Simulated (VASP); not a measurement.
Runs of VASP 6.6.1 on Al2O3. The structure is trigonal, space group R-3 (No. 148). Conventional cell: a = 4.798 Å, b = 4.798 Å, c = 13.388 Å, α = 90.00°, β = 90.00°, γ = 120.00°. Al (site symmetry 3) is surrounded by 6 O at 1.83 to 2.00 Å. Al (site symmetry -3) has 6 O at 1.92 Å as nearest neighbours. Around Al (site symmetry -3) lie 6 O at 1.91 Å. Around O (site symmetry 1) lie 4 Al at 1.83 to 2.00 Å. Measurements of this composition are mostly on another form, of space group No. 167.

```csv
cell,target pressure,gap on the mesh (eV),pressure (GPa),largest force (eV/Å)
relaxed to 5 GPa,5 GPa,5.95,5.0,-
relaxed to 10 GPa,10 GPa,(b),10.0,-
relaxed to 30 GPa,30 GPa,(a),30.0,0.01
relaxed to 20 GPa,20 GPa,6.55,20.1,0.01
relaxed to 2 GPa,2 GPa,5.79,2.0,0.01
```

Alike in all rows: task relaxation of cell and atoms; level PBE; potentials or basis VASP PAW PBE potentials, release 64 (Al, O); no spin polarisation; k mesh 5 × 5 × 5; cutoff (eV) 600; smearing fermi-dirac 0.05 eV.

Question: Fill in the values left out.

Answer: (a) 6.87; (b) 6.18.

Caveats: the cell is relaxed towards a set pressure, so the enthalpy falls and the energy may rise; an odd mesh through Γ misses points on the zone boundary, where band edges often lie (some runs).

Cost: 5 timed runs behind this (PBE cell relaxation; inputs of 10 atoms) took 2.9 to 6.1 min of wall time each (median 4.2 min), on one MPI rank of Intel Xeon 6975P-C (Granite Rapids). Launch command: `mpirun -np 1 vasp_std > vasp.out`. The hosts were shared with other jobs.
